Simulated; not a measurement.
## CaGe2: convergence with k mesh

The system is CaGe2.

```
Ge Ca
1.0
     1.98769    1.14759    5.24761
    -1.98769    1.14759    5.24761
     0.00000   -2.29518    5.24761
Ge Ca
2 1
Direct
  0.19974 0.21388 0.18977
  0.79765 0.80482 0.80045
  0.00175 0.00168 0.99989
```

The cell comes from a database or a generator and needn't be the stable form of this composition.

The cell isn't the ideal one: atoms moved at random, drawn with an rms of 0.05 Å.

```yaml
Program: an electronic-structure code
Task: convergence study
Functional: PBEsol
Potentials_or_basis: built-in PAW
Cutoff: "420 eV (not typed: the program's choice for these potentials)"
k_mesh: 3 × 3 × 3
Occupations: methfessel-paxton, width 0.05 eV
Spin: no spin polarisation
```

These are the settings of the first run; the series varies k mesh, with any setting tied to it.

Hardware: 2 threads of Intel(R) Xeon(R) Processor @ 2.50GHz (Skylake/Cascade Lake) (shared host).

```tsv
k mesh	energy less the tightest run, at zero smearing (meV/atom)	pressure (GPa)	largest force (eV/Å)	gap on the mesh (eV)	SCF cycles	CPU time (s)	peak memory (GiB)
3 × 3 × 3	157.65	0.19	0.616	0.363	7	4.4	0.36
4 × 4 × 4	48.92	-0.66	0.543	0.000	6	8.3	0.4
5 × 5 × 5	22.46	-0.75	0.509	0.000	7	16	0.43
6 × 6 × 6	12.55	-0.77	0.493	0.000	7	23	0.49
7 × 7 × 7	3.72	-0.82	0.491	0.000	8	40	0.57
9 × 9 × 9	1.40	-0.80	0.507	0.000	7	84	0.81
11 × 11 × 11	0.04	-0.82	0.501	0.000	8	150	1.2
13 × 13 × 13	0.00	-0.82	0.500	0.000	8	250	1.7
```

Against the tightest run, the energy stays within 1 meV/atom from 11 × 11 × 11 on; the pressure stays within 0.1 GPa from 5 × 5 × 5 on; the largest force stays within 0.005 eV/Å from 11 × 11 × 11 on; the gap on the mesh stays within 0.01 eV from 4 × 4 × 4 on. Meshes of other sizes hit other points, so gaps and Fermi surfaces needn't settle smoothly. The tightest run that finished is the yardstick and may itself not be fully converged.

Caveat, for the tightest run too: the PAW data sets come from PBE, with cores solved anew for the run's functional, which leaves a small shift of forces and pressure.
